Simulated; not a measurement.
The cell is a 3-atom cell of Cs2O started from a crystallographic database; cell and atoms were relaxed with r2SCAN. It is trigonal, R-3m (No. 166); a = 4.188 Å, c = 20.270 Å in the conventional setting, 34.20 Å³ an atom. Cs is surrounded by 3 O at 2.85 Å; O is surrounded by 6 Cs at 2.85 Å.

3 runs of the program on this cell differ in the functional (and in the settings that go with it). Levels are in eV from each run's valence top; v1 is the last filled band, c1 the first empty one.

Run A, mean stress +0.8 GPa (compression positive):
```
point     v2     v1    c1    c2
    Γ  -0.54  -0.54  0.98  3.66
    T  -0.53  -0.53  2.13  3.03
   H₂  -0.15  -0.12  3.06  3.20
    L  -0.23   0.00  2.94  3.09
   S₀  -0.18  -0.12  3.04  3.21
    F  -0.30  -0.09  2.30  2.76
```

Run B, mean stress -2.1 GPa (compression positive):
```
point     v2     v1    c1    c2
    Γ  -0.56  -0.56  0.80  3.57
    T  -0.54  -0.54  2.01  2.88
   H₂  -0.16  -0.12  2.99  3.12
    L  -0.23   0.00  2.86  2.99
   S₀  -0.19  -0.11  2.97  3.14
    F  -0.30  -0.09  2.22  2.69
```

Run C, mean stress 0.0 GPa (compression positive):
```
point     v2     v1    c1    c2
    Γ  -0.56  -0.56  1.32  3.95
    T  -0.55  -0.55  2.41  3.40
   H₂  -0.15  -0.14  3.27  3.48
    L  -0.24   0.00  3.16  3.40
   S₀  -0.17  -0.14  3.25  3.50
    F  -0.31  -0.10  2.53  3.01
```

Q: Match the runs to LDA, PBE, r2SCAN.

A: A is PBE, B is LDA, C is r2SCAN. In order of the gap: LDA 0.80, PBE 0.98, r2SCAN 1.32 eV. The stress vanishes for r2SCAN, which relaxed the cell.

Spin-unpolarised throughout; all numbers are computed.

The runs are scalar-relativistic, without spin-orbit coupling.

Wall times with 3 atoms in the input: LDA single point, 3.3 s; PBE band structure, 4.4 s; r2SCAN single point, 7.7 s; PBE relaxation, 25 s; r2SCAN relaxation, 59 s. They ran on 2 threads of Intel Xeon Platinum 8375C (Ice Lake). Launch command: `dft run input.yaml --threads 2 --pin off --max-ram 2211MiB --backend cpu --events-out ev --progress --plain --runs-dir out`. Each time covers all that its run computed. The hosts were shared, so the times are rough. The program was a development build.
